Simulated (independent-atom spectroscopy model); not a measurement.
Calculated thin-foil intensities (RBEB ionisation, xraylib yields and rates) for an ideal detector. Only a fixed set of main lines is modelled (Kα, Kβ; from Sc Lℓ, Lη, Lα, Lβ1-4,6,15, Lγ1-3; from Gd Mα and Mβ, which are rough), and Siegbahn partners within 80 eV are merged at their weighted mean. Lines under 0.5 % are left out. Conditions: 200 keV beam, spectrum up to 20 keV.

Q: Which composition gives this spectrum?

```tsv
energy (keV)	relative intensity
0.525	100.0
1.902	1.0
2.166	26.5
2.257	9.5
2.329	2.2
2.367	0.64
3.313	72.5
3.590	8.4
16.521	4.3
16.615	8.2
18.617	2.1
```

In this model the signal per atom, relative to the largest, is 0.472 for the peak at 0.525, 1.00 for the peak at 2.166, 0.913 for the peak at 3.313.

A. KNb₃O₈
B. KNb₄O₆
C. K₂NbO₁₆
D. K₃NbO₈

A: D. Assignments: 0.525 O Kα1,2, 1.902 Nb Lℓ, 2.166 Nb Lα1,2, 2.257 Nb Lβ1, 2.329 Nb Lβ3,4, 2.367 Nb Lβ2,15, 3.313 K Kα1,2, 3.590 K Kβ1,3, 16.521 Nb Kα2, 16.615 Nb Kα1, 18.617 Nb Kβ1,3. Intensity over signal per atom gives O 100.0/0.472 ≈ 210, Nb 26.5/1.00 ≈ 26, K 72.5/0.913 ≈ 79, in the ratio 8 : 1 : 3.
